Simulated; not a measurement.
Crystal: ThSi.

```
CELL_PARAMETERS angstrom
7.88000 0.00000 0.00000
0.00000 4.15000 0.00000
0.00000 0.00000 5.89000
ATOMIC_POSITIONS crystal
Th 0.68000 0.25000 0.37000
Th 0.32000 0.75000 0.63000
Th 0.82000 0.75000 0.87000
Th 0.18000 0.25000 0.13000
Si 0.53000 0.25000 0.89000
Si 0.47000 0.75000 0.11000
Si 0.97000 0.75000 0.39000
Si 0.03000 0.25000 0.61000
```

```yaml
Program: an electronic-structure code
Task: single point
Functional: PBE
Potentials_or_basis: built-in PAW
Cutoff: "420 eV (not typed: the program's choice for these potentials)"
k_mesh: 4 × 7 × 5
Occupations: fermi-dirac, width 0.05 eV
Spin: no spin polarisation
```

On this cell: pressure 1.2 GPa; largest force 0.690 eV/Å; band gap on the k mesh none (metal or under the smearing width).

The same run follows on a disturbed copy (atoms moved at random, drawn with an rms of 0.05 Å):

```
Th Si
1.0
     7.88000    0.00000    0.00000
     0.00000    4.15000    0.00000
     0.00000    0.00000    5.89000
Th Si
4 4
Direct
  0.67463 0.25168 0.36804
  0.32251 0.74756 0.63354
  0.82195 0.75520 0.87094
  0.17879 0.25481 0.12770
  0.53217 0.24805 0.88675
  0.47128 0.74282 0.10845
  0.96825 0.76079 0.38521
  0.02621 0.25234 0.60427
```

**Question.** What does the disturbed cell give?

**Answer.** The energy (extrapolated to zero smearing) moves by +4.8 meV/atom; pressure 1.2 GPa; largest force 0.826 eV/Å; band gap on the k mesh none (metal or under the smearing width).

Forces in eV/Å, atoms in the order of the input:
```
Th   0.288  0.005  0.437
Th  -0.333  0.091 -0.562
Th  -0.118 -0.103  0.178
Th   0.149 -0.081 -0.254
Si   0.367 -0.009 -0.510
Si  -0.499  0.228  0.560
Si  -0.386 -0.219 -0.473
Si   0.533  0.088  0.625
```

Stress tensor (GPa, compression positive):
```
 0.81  0.00  0.10
 0.00  0.39 -0.16
 0.10 -0.16  2.28
```

Caveats: spin-orbit coupling is left out, which moves the levels of the heavy elements.

Cost: of two timed runs behind this (PBE single point; inputs of 8 atoms), the shorter needed 4.9 s of wall time and the longer 18 s, on 4 threads of Arm Neoverse V2. Launch command: `dft run input.yaml --threads 4 --pin off --max-ram 10240MiB --backend cpu --events-out ev --progress --plain --runs-dir out`. The hosts were shared, and the program was a development build.
